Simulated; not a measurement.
**ScAs: convergence with n extra bands**

Crystal: ScAs.

```
CELL_PARAMETERS angstrom
0.00000 2.73200 2.73200
2.73200 0.00000 2.73200
2.73200 2.73200 0.00000
ATOMIC_POSITIONS crystal
As 0.48742 0.50239 0.50138
Sc 0.01640 0.99181 0.99242
```

The cell isn't the ideal one: atoms moved at random, drawn with an rms of 0.05 Å.

```yaml
Program: an electronic-structure code
Task: convergence study
Functional: PBE
Potentials_or_basis: built-in PAW
Cutoff: "420 eV (not typed: the program's choice for these potentials)"
k_mesh: 6 × 6 × 6
Occupations: gaussian, width 0.05 eV
Spin: no spin polarisation
Hubbard_terms: Sc d U = 2 eV
```

These are the settings of the first run; the series varies n extra bands, with any setting tied to it.

Hardware: 2 threads of Arm Neoverse V1 (shared host).

```
n extra bands  energy less the tightest run, at zero smearing (meV/atom)  SCF cycles  CPU time (s)  peak memory (GiB)
            1                                                       0.00           7            11               0.41
            2                                                       0.00           7            10               0.41
            4                                                       0.00           7            11               0.41
            8                                                       0.00           8            14               0.43
           16                                                       0.00           7            14               0.47
           32                                                       0.00           7            21               0.52
```

Against the tightest run, the energy stays within 1 meV/atom from 1 on. The tightest run that finished is the yardstick and may itself not be fully converged.

Caveat, for the tightest run too: the U is typed as a test and isn't derived for this compound.
